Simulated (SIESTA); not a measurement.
Ac:

```
Ac
1.0
     0.00000    2.65550    2.65550
     2.65550    0.00000    2.65550
     2.65550    2.65550    0.00000
Ac
1
Direct
  0.00000 0.00000 0.00000
```

| Quantity | Value |
| --- | --- |
| Program | SIESTA 5.4.2 |
| Task | relaxation of cell and atoms |
| Functional | vdW-DF2 |
| Potentials or basis | SPMS 1.0 NC with own actinide files or PseudoDojo by element (PBE files) |
| Basis | DZP (energy shift 0.002 Ry; radii capped at 9.5 bohr) |
| Grid cutoff | 800 Ry |
| Energy shift | 0.002 Ry |
| k mesh | 7 × 7 × 7 |
| Occupations | fermi-dirac, width 0.05 eV |
| Spin | no spin polarisation |

At the start: pressure 23.6 GPa; volume 37.45 Å³/atom.

**Question.** How do energy, volume and symmetry change on relaxing?

**Answer.** Over 9 steps the energy falls by 821.9 meV/atom and the volume is 59.20 Å³/atom (+58.1 %); space group Fm-3m (No. 225, to 0.05 Å).

Step by step:
```
step  energy change (eV)  largest force (eV/Å)  pressure (GPa)  volume (Å³)
   1              0.0000                0.0000           23.64        37.45
   2             -0.0691                0.0000           18.77        37.97
   3             -0.2780                0.0000           12.73        40.13
   4             -0.5432                0.0000            9.71        44.16
   5             -0.8117                0.0000            1.02        55.08
   6             -0.8193                0.0000            0.50        56.91
   7             -0.8216                0.0000            0.23        58.10
   8             -0.8219                0.0000            0.11        58.76
   9             -0.8219                0.0000            0.02        59.20
```

Final structure:
```
Ac
1.0
    -0.00001    3.09335    3.09335
     3.09335   -0.00001    3.09335
     3.09335    3.09335   -0.00001
Ac
1
Direct
  0.00000 0.00000 0.00000
```

Caveat: semicore shells carry a single zeta, which can move pressures by several GPa and volumes by a few percent; the volume moved by over 15 %; the potentials were made for another functional, which shifts forces and pressure; the volume moved by +58 % from the deposited cell, more than functionals usually miss; the basis of atomic orbitals isn't converged, which shifts pressures, moduli and gaps.

Run time: the vdW-DF2 cell relaxation behind this needed 8.5 min on one thread of Arm Neoverse V1. Launch command: `siesta Ac.fdf > Ac.out 2>&1`. The host was shared with other jobs.
